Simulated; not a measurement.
## RbGdS2 (R-3m) under compression and expansion

The reference geometry is a measured structure from COD; nothing is relaxed.

Common settings: PBE, 8×8×8 k mesh, Fermi–Dirac smearing of 0.1 eV. PAW means the program on its default frozen-core files; LAPW is all-electron LAPW. Site moments are integrated in spheres about the atoms, whose radii differ between the methods.

Input of the first run:

```yaml
crystal:
  lattice:
    - [2.055, 1.1864548032, 7.6333333333]
    - [-2.055, 1.1864548032, 7.6333333333]
    - [0.0, -2.3729096064, 7.6333333333]
  atoms:
    - { symbol: Rb, position: [0.0, 0.0, 0.0] }
    - { symbol: Gd, position: [0.5, 0.5, 0.5], spin: 7.0 }
    - { symbol: S, position: [0.232, 0.232, 0.232] }
    - { symbol: S, position: [0.768, 0.768, 0.768] }
magnetization:
  spin_polarized: true
kpoints:
  mp_grid: { grid: [8, 8, 8] }
scf:
  occupations: { method: fermi_dirac, width: 0.1 }
hamiltonian:
  xc: pbe
  pseudopotentials: { kind: paw }
output:
  forces: true
  stress: true
  eigenvalues: true
  populations: true
```

Command: `dft run input.yaml --threads 2 --pin off --max-ram 6144MiB --backend cpu --events-out ev --progress --plain --runs-dir out`

The input for «volume scaled by 0.76» by LAPW differs from it in these lines, output keys apart:

```diff
-    - [2.055, 1.1864548032, 7.6333333333]
-    - [-2.055, 1.1864548032, 7.6333333333]
-    - [0.0, -2.3729096064, 7.6333333333]
+    - [1.8753529831, 1.0827355497, 6.9660313567]
+    - [-1.8753529831, 1.0827355497, 6.9660313567]
+    - [0.0, -2.1654710993, 6.9660313567]
-  pseudopotentials: { kind: paw }
+  pseudopotentials: { kind: all_electron, lapw: { basis_error: 0.001 } }
```

The cell shown is scaled evenly to other volumes, and every spin-polarised run starts from the same moments.

The search for lower states is left at its default.

```json
{"V/V₀": "0.7", "Å³/atom": "19.54", "M PAW (μB/cell)": "7.00", "M LAPW (μB/cell)": "–", "largest site moment, PAW (μB)": "6.78", "P PAW (GPa)": "38.4", "P LAPW (GPa)": "–", "F − F(unpolarised), PAW (meV/atom)": "-1739"}
{"V/V₀": "0.76", "Å³/atom": "21.22", "M PAW (μB/cell)": "7.00", "M LAPW (μB/cell)": "7.00", "largest site moment, PAW (μB)": "6.82", "P PAW (GPa)": "25.3", "P LAPW (GPa)": "25.3", "F − F(unpolarised), PAW (meV/atom)": "-1791"}
{"V/V₀": "0.82", "Å³/atom": "22.89", "M PAW (μB/cell)": "7.00", "M LAPW (μB/cell)": "7.00", "largest site moment, PAW (μB)": "6.85", "P PAW (GPa)": "15.9", "P LAPW (GPa)": "15.9", "F − F(unpolarised), PAW (meV/atom)": "-1825"}
{"V/V₀": "0.88", "Å³/atom": "24.57", "M PAW (μB/cell)": "7.00", "M LAPW (μB/cell)": "–", "largest site moment, PAW (μB)": "6.87", "P PAW (GPa)": "9.1", "P LAPW (GPa)": "–", "F − F(unpolarised), PAW (meV/atom)": "-1848"}
{"V/V₀": "0.94", "Å³/atom": "26.24", "M PAW (μB/cell)": "7.00", "M LAPW (μB/cell)": "–", "largest site moment, PAW (μB)": "6.89", "P PAW (GPa)": "4.1", "P LAPW (GPa)": "–", "F − F(unpolarised), PAW (meV/atom)": "-1861"}
{"V/V₀": "1", "Å³/atom": "27.92", "M PAW (μB/cell)": "7.00", "M LAPW (μB/cell)": "7.00", "largest site moment, PAW (μB)": "6.90", "P PAW (GPa)": "0.5", "P LAPW (GPa)": "0.5", "F − F(unpolarised), PAW (meV/atom)": "-1869"}
{"V/V₀": "1.06", "Å³/atom": "29.59", "M PAW (μB/cell)": "7.00", "M LAPW (μB/cell)": "–", "largest site moment, PAW (μB)": "6.91", "P PAW (GPa)": "-2.1", "P LAPW (GPa)": "–", "F − F(unpolarised), PAW (meV/atom)": "-1872"}
{"V/V₀": "1.12", "Å³/atom": "31.27", "M PAW (μB/cell)": "7.00", "M LAPW (μB/cell)": "7.00", "largest site moment, PAW (μB)": "6.91", "P PAW (GPa)": "-4.1", "P LAPW (GPa)": "-4.1", "F − F(unpolarised), PAW (meV/atom)": "-1871"}
{"V/V₀": "1.2", "Å³/atom": "33.50", "M PAW (μB/cell)": "7.00", "M LAPW (μB/cell)": "–", "largest site moment, PAW (μB)": "6.92", "P PAW (GPa)": "-5.9", "P LAPW (GPa)": "–", "F − F(unpolarised), PAW (meV/atom)": "-1866"}
```

The moments survive down to the smallest volume, V/V₀ = 0.7 at 38 GPa, where the largest is 6.78 μB.

How fast does the largest site moment change with volume about V₀?

d ln m/d ln V ≈ ln(6.909/6.890)/ln(1.06/0.94) = 0.02. A value this small marks a localised or saturated moment.

Fit a third-order Birch–Murnaghan equation to the PAW pressures of the magnetic runs between 0.85 and 1.11 V₀. What are the zero-pressure volume and bulk modulus?

V = 28.20 Å³/atom (1.010 V₀), B = 49 GPa, B′ = 4.2, with a worst miss of 0.00 GPa. Cell shape and inner coordinates are held, so these aren't the relaxed crystal's values unless symmetry fixes them.

Without U a semilocal functional puts the f levels too near the Fermi level, which can change moments and the order of magnetic states; site and cell moments are spin moments.  Spin–orbit coupling is left out although heavy atoms are present. With open f shells a run can end in a state that isn't the lowest. None of this fixes the real material's magnetic order: only patterns that fit the cell were computed, at zero temperature, with a functional that can overstate moments.

Timing: 22 timed runs behind this (inputs of 4 atoms) took 2.8 to 57 s of wall time each (median 9.5 s), on 2 threads of Intel Xeon 6975P-C (Granite Rapids). The hosts were shared, so the times are rough. The program was a development build.
